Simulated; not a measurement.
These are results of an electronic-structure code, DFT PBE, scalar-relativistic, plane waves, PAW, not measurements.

Cutoff 420 eV; k points 15×15×4 on the computed 4-atom cell (Γ-centred); Gaussian smearing, width 0.10 eV; no spin polarisation.

```xyz
4
Lattice="3.2113 0.0000 0.0000 -1.6057 2.7811 0.0000 0.0000 0.0000 11.5967" Properties=species:S:1:pos:R:3 pbc="T T T"
Y     1.6057    0.9270    5.7984
Mg    1.6057    0.9270    0.0000
Mg    0.0000    1.8541    2.5828
Mg    0.0000    1.8541    9.0140
```

Task: Is this geometry at equilibrium? Which atom feels the largest force?

Result: It isn't. Atom 3 (Mg) feels (0.00, 0.00, 0.43) eV/Å, 0.428 eV/Å in size, and symmetry-related atoms feel the same size.

Task: Give all forces and the stress.

Result:
```
atom Fx Fy Fz
  Y1  0.000  0.000   0.000
 Mg2  0.000  0.000   0.000
 Mg3  0.000  0.000   0.428
 Mg4  0.000  0.000  -0.428
```
Stress (GPa, compression positive):
```
 1.90  0.00  0.00
 0.00  1.90  0.00
 0.00  0.00 -4.07
```

The PBE single point behind this (4 atoms in its input) took 27 s of wall time on one thread (processor not recorded). The command was `dft run input.yaml --threads 1 --pin off --max-ram 1331MiB --backend cpu --events-out ev --progress --plain --runs-dir out`. The program was a development build.
